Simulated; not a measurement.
Wanted: the native input for a run.

| Quantity | Value |
| --- | --- |
| Task | single point |
| Functional | PBE |
| Potentials or basis | built-in PAW |
| Cutoff | 420 eV (not typed: the program's choice for these potentials) |
| k mesh | 8 × 8 × 8 |
| Occupations | fermi-dirac, width 0.05 eV |
| Spin | no spin polarisation |

Crystal: HgF2.

```
Hg F
1.0
     0.00000    2.77000    2.77000
     2.77000    0.00000    2.77000
     2.77000    2.77000    0.00000
Hg F
1 2
Direct
  0.00000 0.00000 0.00000
  0.75000 0.75000 0.75000
  0.25000 0.25000 0.25000
```

The input as run:

input.yaml

```yaml
crystal:
  lattice:
    - [0.0, 2.77, 2.77]
    - [2.77, 0.0, 2.77]
    - [2.77, 2.77, 0.0]
  atoms:
    - { symbol: Hg, position: [0.0, 0.0, 0.0] }
    - { symbol: F, position: [0.75, 0.75, 0.75] }
    - { symbol: F, position: [0.25, 0.25, 0.25] }
hamiltonian:
  xc: pbe
  pseudopotentials: { kind: paw }
kpoints:
  mp_grid: { grid: [8, 8, 8] }
scf:
  occupations: { method: fermi_dirac, width: 0.05 }
output:
  forces: true
  stress: true
  eigenvalues: true
```

Potentials or basis: built-in PAW.

Command:

```console
$ dft run input.yaml --threads 2 --pin off --max-ram 5120MiB --backend cpu --events-out ev --progress --plain --runs-dir out
```

Results of the run:

```json
{
  "Pressure": "5.5 GPa",
  "Band gap on the k mesh": "0.94 eV, direct"
}
```

Caveat: the pressure holds a Pulay correction of +0.6 GPa for the finite cutoff; spin-orbit coupling is left out, which moves the levels of the heavy elements.

It took 0.72 s on 2 threads of Arm Neoverse V2 (shared host), peak memory 0.3 GiB.
